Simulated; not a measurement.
# LaIr₃B₂

The computed numbers are results of PBE, scalar-relativistic (no spin polarisation) in a plane-wave PAW code at 420 eV, Γ-centred 6×6×10 mesh, 0.05 eV Gaussian smearing. The datasets are the program's generated set soft_2.

```yaml
crystal:
  lattice:
    - [5.53901, 0.00000, 0.00000]
    - [-2.76950, 4.79692, 0.00000]
    - [0.00000, 0.00000, 3.18017]
  atoms:
    - { symbol: La, position: [0.00000, 0.00000, 0.00000] }
    - { symbol: B, position: [0.33333, 0.66667, 0.00000] }
    - { symbol: B, position: [0.66667, 0.33333, 0.00000] }
    - { symbol: Ir, position: [0.50000, 0.00000, 0.50000] }
    - { symbol: Ir, position: [0.50000, 0.50000, 0.50000] }
    - { symbol: Ir, position: [0.00000, 0.50000, 0.50000] }
```

The chain of runs began from a cell as deposited in COD, expanded in volume.

The run above is the reference. The same cell was run again with other input settings; several of them aren't fit for production, so the rows show the settings' effect and aren't properties of the material.

```tsv
keys changed	outcome	ΔE (meV/atom)	P (GPa)	gap on the mesh (eV)	cell moment (μB)	largest force component (eV/Å)	SCF iterations	rough core-seconds	new warnings
none (reference)	converged	0.0	0.0	metal	–	0.000	–	–	–
hamiltonian.dispersion: "d3bjatm"	converged	–	-4.7	metal	–	0.000	6	9	–
scf.occupations.method: "gaussian" → "cold"; scf.occupations.width: 0.05 → 0.01; hamiltonian.dispersion: "d3bjatm"	converged	–	-4.7	metal	–	0.000	6	13	–
scf.initial_density.chi_scale: 0.0; basis.ecutrho_ratio: 4 → 9	converged	0.0	0.0	metal	–	0.000	8	12	–
scf.algorithm: "density_mixing"	converged	0.0	0.0	metal	–	0.000	6	9	–
```

These changes also left energy (to 0.1 meV/atom), pressure, gap, moment and forces as in the reference: basis.ecutrho_ratio: 4 → 8; crystal.symmetry: {"detect": false} | crystal.symmetry: {"detect": false}.

ΔE is the energy with the smearing extrapolated to zero. It is left out where the change alters the Hamiltonian or the spin treatment. The varied runs start from atomic densities (corrected by the program's trained start where that serves), with the default search for lower states unless a row changes it.

Question: What happens with these changes: hamiltonian.dispersion: "d3bj"?

Answer: outcome converged, P (GPa) -6.0, gap on the mesh (eV) metal, largest force component (eV/Å) 0.000, SCF iterations 6, rough core-seconds 13.

Question: What happens with these changes: kpoints.mp_grid.grid: [6, 6, 10] → [3, 3, 5]; basis.ecutwfc: 420 → "14.7 Ry"?

Answer: outcome converged, ΔE (meV/atom) 5177.9, P (GPa) -1.5, gap on the mesh (eV) metal, largest force component (eV/Å) 0.000, SCF iterations 8, rough core-seconds 1.5, new warnings cutoff below recommended.

Changing scf.algorithm only steers the path to self-consistency, so the energy stays within 0.5 meV/atom.

The pair part of a dispersion correction pulls inward (a three-body part mostly pushes out), and in metals and ionic crystals with large ions it often overbinds.

1 further run (cut off, refused for memory, with changed atoms or starts, or in doubt) is left out.

Of the reference: Spin–orbit coupling, which matters for such heavy elements, is left out.

Hardware for the timed runs behind this: 4 threads of Arm Neoverse V1. The hosts were shared with other jobs. The program was a development build.
